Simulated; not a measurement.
## LiPb: do the settings matter for the field gradients?

Cell: a structure deposited in the COD, whose atoms a relaxation with PBE at fixed cell left in place.

```xyz
2
Lattice="2.4935 1.4396 2.0627 -2.4935 1.4396 2.0627 0.0000 -2.8792 2.0627" Properties=species:S:1:pos:R:3 pbc="T T T"
Li    0.0000    0.0000    3.0940
Pb    0.0000    0.0000    0.0000
```

Atom numbers follow the list; atoms alike are taken as one site, whose name carries the number of the first.

Reference run. Method: Kohn–Sham DFT, PBE, plane waves and PAW (field gradients read without the response of the frozen cores, which leaves them typically 4 to 6 % off), scalar-relativistic, 420 eV cutoff, Γ-centred 8×8×8 k-points, Fermi–Dirac smearing 0.05 eV.

(1) The input is changed as follows: `basis.ecutwfc`: not typed → 14.7 Ry. What happens to V_zz (10²¹ V/m²) and η?

Answers

(1) 

```tsv
site	atom	V_zz reference	η reference	V_zz changed	η changed
Pb	2	1.48	0.00	1.14	0.00
```

The largest change of V_zz is on Pb, from 1.48 to 1.14. Sites with |V_zz| of 0.02 or less aren't listed. New warnings: cutoff below recommended. In the changed run the cutoff of 200 eV lies below the one recommended for these PAW files, so its values aren't converged ones.

On the reference run: With no gap above 0.1 eV, as in a metal, the gradients can converge slowly in k. Spin–orbit coupling is left out, which by the program's warning shifts gradients at and beside heavy atoms such as Pb by some per cent, and by up to a factor of two.

Time and hardware: of two timed runs behind this (inputs of 2 atoms), the shorter took 1.4 s of wall time and the longer 2.5 s, on one thread of Intel Xeon Platinum 8375C (Ice Lake). Launch command: `dft run input.yaml --threads 1 --pin off --max-ram 3072MiB --backend cpu --events-out ev --progress --plain --runs-dir out`. The hosts were shared with other jobs. The program was a development build.
